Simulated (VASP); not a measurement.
**MnCO3 under changes of volume**

One of the cells (10.423 Å³/atom); the others are scaled copies at fixed shape and fractional positions:

```
Mn O C
1.0
     2.40472    1.38837    5.20341
    -2.40472    1.38837    5.20341
     0.00000   -2.77673    5.20341
Mn O C
2 6 2
Direct
  0.48988 0.48988 0.48988
  0.98988 0.98988 0.98988
  0.74104 0.46950 0.01014
  0.01014 0.74104 0.46950
  0.46950 0.01014 0.74104
  0.51014 0.96950 0.24104
  0.96950 0.24104 0.51014
  0.24104 0.51014 0.96950
  0.24032 0.24032 0.24032
  0.74032 0.74032 0.74032
```

The cell comes from a database or a generator and needn't be the stable form of this composition.

* Program: VASP 6.6.1
* Functional: PBE
* Potentials or basis: VASP PAW PBE potentials, release 64 (Mn_pv, O, C)
* Cutoff: 520 eV
* k mesh: 7 × 7 × 7
* Occupations: fermi-dirac, width 0.05 eV
* Spin: collinear spin, ferromagnetic start
* Starting moments: [4.0, 4.0, 0.0, 0.0, 0.0, 0.0, 0.0, 0.0, 0.0, 0.0] μB

| volume (Å³/atom) | energy over the lowest point (meV/atom) | pressure (GPa) | gap on the mesh (eV) | largest force (eV/Å) |
| --- | --- | --- | --- | --- |
| 9.606 | 49.07 | 18.7 | 1.54 | 1.912 |
| 9.810 | 28.13 | 13.6 | 1.62 | 1.361 |
| 10.015 | ? | ? | ? | ? |
| 10.423 | 0.00 | 1.1 | 1.84 | 0.076 |
| 10.628 | 0.38 | -2.2 | 1.91 | 0.491 |
| 10.832 | 4.85 | -5.3 | 1.97 | 0.878 |

Problem. What does the run at 10.015 Å³/atom give?

Solution. Energy over the lowest point 13.36 meV/atom; pressure 9.0 GPa; gap on the mesh 1.70 eV; largest force 0.848 eV/Å.

Worked out: A Birch-Murnaghan fit of order 3 (a polynomial in V^(-2/3)) to the other rows has its minimum at 10.51 Å³/atom with B0 = V·E''(V) = 175 GPa and B' = 4.3 at fixed shape and positions, which overstates the stiffness. It gives 13.31 meV/atom at 10.015 Å³/atom, against the run's 13.36, and -dE/dV = 9.3 GPa, against 9.0. A straight line through the other rows of the gap, of slope 3.6 eV per unit of ln V, gives 1.69 eV, against the run's 1.70.

Energies are extrapolated to zero smearing.

Caveats: an odd mesh through Γ misses points on the zone boundary, where band edges often lie; only a ferromagnetic start was run, and an antiferromagnetic order may lie lower in energy; forces of over 1 eV/Å show positions far from the minimum, so gaps and moduli don't describe the material at rest (some runs).

Time and hardware: 6 timed runs behind this (PBE equation of state; inputs of 10 atoms) took 8.7 to 12 min of wall time each (median 8.9 min), on one MPI rank of Intel Xeon Platinum 8488C (Sapphire Rapids). Launch command: `mpirun -np 1 vasp_std > vasp.out`. The hosts were shared with other jobs, which can slow a run.
